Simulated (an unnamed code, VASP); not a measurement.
**Two plane-wave programs on TlCl**

INCAR

```
PREC = Accurate
ENCUT = 520
EDIFF = 1E-6
ISMEAR = 0
SIGMA = 0.05
LREAL = False
LASPH = True
NELM = 100
ALGO = Normal
ISIF = 2
LWAVE = False
LCHARG = False
NBANDS = 17
```

KPOINTS

```
Automatic mesh
0
Gamma
  8 8 8
```

Contents of POSCAR:

```
TlCl
1.0
    3.8340000000      0.0000000000      0.1677375000
    0.0000000000      3.8340000000      0.0000000000
    0.1677375000      0.0000000000      3.8340000000
Tl Cl
1 1
Direct
    0.0000000000      0.0000000000      0.0000000000
    0.5000000000      0.5000000000      0.5000000000
```

Input for the unnamed code:

```yaml
crystal:
  lattice:
    - [3.834, 0.0, 0.1677375]
    - [0.0, 3.834, 0.0]
    - [0.1677375, 0.0, 3.834]
  atoms:
    - { symbol: Tl, position: [0.0, 0.0, 0.0] }
    - { symbol: Cl, position: [0.5, 0.5, 0.5] }
basis:
  ecutwfc: 420
kpoints:
  mp_grid: { grid: [8, 8, 8] }
hamiltonian:
  xc: lda
scf:
  occupations: { method: gaussian, width: 0.05 }
output:
  forces: true
  stress: true
  eigenvalues: true
```

Change from the starting cell: strain +0.0875 x Voigt [0, 0, 0, 0, 1, 0], atoms carried along.

Alike in both runs: task single point; functional LDA; k mesh 8 × 8 × 8; occupations gaussian, width 0.05 eV; no spin polarisation.

|  | VASP | unnamed code |
| --- | --- | --- |
| version | VASP 6.6.1 | unnamed code |
| potentials or method | VASP PAW LDA potentials, release 64 (Tl_d, Cl) | scalar-relativistic, plane waves, PAW |
| plane-wave cutoff (eV) | 520 | 420 |
| valence electrons in the cell | 20 | 20 |

|  | VASP | unnamed code | unnamed code less VASP |
| --- | --- | --- | --- |
| gap on the k mesh at the Fermi level (eV) | 1.77 | 1.79 | +0.020 |
| least direct gap on the mesh (eV) | 1.77 | 1.79 | +0.020 |
| pressure (GPa) | -2.9 | -2.9 | +0.01 |
| largest component of the traceless stress (GPa) | 0.50 | 0.49 | -0.013 |

Caveats: spin-orbit coupling is left out, which as a rule narrows the gap of such compounds by several tenths of an eV. A k mesh can miss the band edges.

How long it took:

|  | unnamed code | VASP |
| --- | --- | --- |
| wall time | 3.1 s | not given |
| run on | 1 thread | 1 core |
| processor | not recorded | Intel Xeon Platinum 8488C (Sapphire Rapids) |
| launch command | `dft run input.yaml --threads 1 --pin off --max-ram 1228MiB --backend cpu --events-out ev --progress --plain --runs-dir out` | `mpirun -np 1 vasp_std > vasp.out` |

Each run was timed once on a shared host, so it is rough. A run may also have computed things that aren't shown. The unnamed code was a development build.
